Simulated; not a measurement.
**CuCl: response to strain**

CuCl is deformed so: equal xx and yy strain of +2 %. What stress and forces result, by LAPW, PAW and all-electron datasets made for the crystal?

Program: an electronic-structure code. Level of theory: DFT PBE, scalar-relativistic. These are calculated values, not measurements.

## (1) The structure to begin with

Symmetry: P6_3mc, No. 186, hexagonal system. The conventional cell has a = 3.910 Å, b = 3.910 Å, c = 6.420 Å, α = 90.00°, β = 90.00°, γ = 120.00°. Around Cu (site symmetry 3m) lie 4 Cl at 2.38 to 2.47 Å. Cl (site symmetry 3m) is surrounded by 4 Cu at 2.38 to 2.47 Å.

Structure file:

```
CELL_PARAMETERS angstrom
3.91000 0.00000 0.00000
-1.95500 3.38616 0.00000
0.00000 0.00000 6.42000
ATOMIC_POSITIONS crystal
Cu 0.33333 0.66667 0.00000
Cu 0.66667 0.33333 0.50000
Cl 0.33333 0.66667 0.38500
Cl 0.66667 0.33333 0.88500
```

Atoms are numbered in the order of the input: Cu1, Cu2, Cl3, Cl4.

## (2) After the deformation

Space group P6_3mc before, P6_3mc after.

## (3) All-electron LAPW

The input, input.yaml:

```yaml
crystal:
  lattice:
    - [3.9882002964, 0.0, 0.0]
    - [-1.9941001482, 3.4538827721, 0.0]
    - [0.0, 0.0, 6.42]
  atoms:
    - { symbol: Cu, position: [0.3333333333, 0.6666666667, 0.0] }
    - { symbol: Cu, position: [0.6666666667, 0.3333333333, 0.5] }
    - { symbol: Cl, position: [0.3333333333, 0.6666666667, 0.385] }
    - { symbol: Cl, position: [0.6666666667, 0.3333333333, 0.885] }
kpoints:
  mp_grid: { grid: [12, 12, 7] }
  band_path:
    path:
      - [0.0, 0.0, 0.0]
      - [0.5, 0.0, 0.0]
      - [0.3333333333, 0.3333333333, 0.0]
      - [0.0, 0.0, 0.0]
      - [0.0, 0.0, 0.5]
      - [0.5, 0.0, 0.5]
      - [0.3333333333, 0.3333333333, 0.5]
      - [0.0, 0.0, 0.5]
      - [0.5, 0.0, 0.5]
    npoints: 5
scf:
  occupations: { method: fermi_dirac, width: 0.03 }
hamiltonian:
  xc: pbe
  pseudopotentials: { kind: all_electron, lapw: { basis_error: 0.001 } }
output:
  forces: true
  stress: true
  eigenvalues: true
```

Started as:

```
$ dft run input.yaml --threads 1 --pin off --max-ram 6144MiB --backend cpu --events-out ev --progress --plain --runs-dir out
```

## (4) PAW on the default files

The input, input.yaml:

```yaml
crystal:
  lattice:
    - [3.9882002964, 0.0, 0.0]
    - [-1.9941001482, 3.4538827721, 0.0]
    - [0.0, 0.0, 6.42]
  atoms:
    - { symbol: Cu, position: [0.3333333333, 0.6666666667, 0.0] }
    - { symbol: Cu, position: [0.6666666667, 0.3333333333, 0.5] }
    - { symbol: Cl, position: [0.3333333333, 0.6666666667, 0.385] }
    - { symbol: Cl, position: [0.6666666667, 0.3333333333, 0.885] }
kpoints:
  mp_grid: { grid: [12, 12, 7] }
scf:
  occupations: { method: fermi_dirac, width: 0.03 }
hamiltonian:
  xc: pbe
  pseudopotentials: { kind: paw }
output:
  forces: true
  stress: true
  eigenvalues: true
  efg: { contact_densities: true }
```

## (5) Datasets made for this crystal

input.yaml: that of step 4 with these lines changed.

```diff
@@ -16,3 +16,3 @@
   xc: pbe
-  pseudopotentials: { kind: paw }
+  pseudopotentials: { kind: all_electron, datasets: crystal }
 output:
```

(Steps that only read results are left out.)

Before running it: what results should come out? Wanted: pressure; largest shear or deviatoric stress.

**Answer**, as computed:

| quantity | value |
| --- | --- |
| pressure | LAPW -3.73, PAW -3.75, crystal datasets -3.73 GPa |
| largest shear or deviatoric stress (LAPW) | 0.42 GPa |

**Reading.** The largest part of the stress beyond the pressure is 0.42 GPa in size, in the zz component; the atoms are carried along and not relaxed. No run of the undeformed cell stands beside it, so the pressure holds what the given cell had before the change. PAW: stress within 0.03 GPa of LAPW. Crystal datasets: stress within 0.01 GPa of LAPW.

Cost: 3 timed runs behind this (inputs of 4 atoms) took 8.2 to 61 s of wall time each, on one thread of Intel Xeon 6975P-C (Granite Rapids). The hosts were shared, and the program was a development build.
